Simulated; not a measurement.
**Is this TiH structure stable?**

It was relaxed at this level from a Materials Project cell.

Method: DFT PBE, scalar-relativistic, plane waves, PAW. The final run on the 4-atom cell used 420 eV, a Γ-centred 16×16×10 mesh, 0.10 eV smearing and no spin polarisation.

```
Ti H
1.0
     2.94908    0.00000    0.00000
     0.00000    2.94908    0.00000
     0.00000    0.00000    4.59870
Ti H
2 2
Direct
  0.50000 0.00000 0.50000
  0.00000 0.50000 0.00000
  0.00000 0.00000 0.25000
  0.00000 0.00000 0.75000
```

Energies over the elements count from the elements' standard structures at the same level (H₂ as a molecule), with no fitted energy shifts.

Question: These tests were run: energy against the elements; phonons at Γ; elastic tensor. What do they show?

Answer:

```tsv
test	result
energy against the elements	−0.37 eV/atom
phonons at Γ	lowest optical mode 189 cm⁻¹
elastic tensor	least eigenvalue -4 GPa
```

It fails none of these tests outright. Competing phases weren't compared here. Phonons away from Γ weren't computed. Undecided within the accuracy: elastic tensor.

With hydrogen, zero-point motion can shift formation energies by some tens of meV/atom. The run for the phonons used a 16×16×10 k mesh and Fermi–Dirac smearing of 0.15 eV. The run for the elastic tensor used a 16×16×10 k mesh and Fermi–Dirac smearing of 0.15 eV.

Wall-clock times, where recorded: PBE single point (2 runs, 4 atoms), 0.9 to 3.4 s each; PBE cell relaxation (4 atoms), 31 s; PBE phonon run, 2 min; PBE elastic-constant run (4 atoms), 5.4 min. They ran on one thread of Intel Xeon Platinum 8488C (Sapphire Rapids). This isn't a like-for-like benchmark. The hosts were shared with other jobs. The program was a development build.
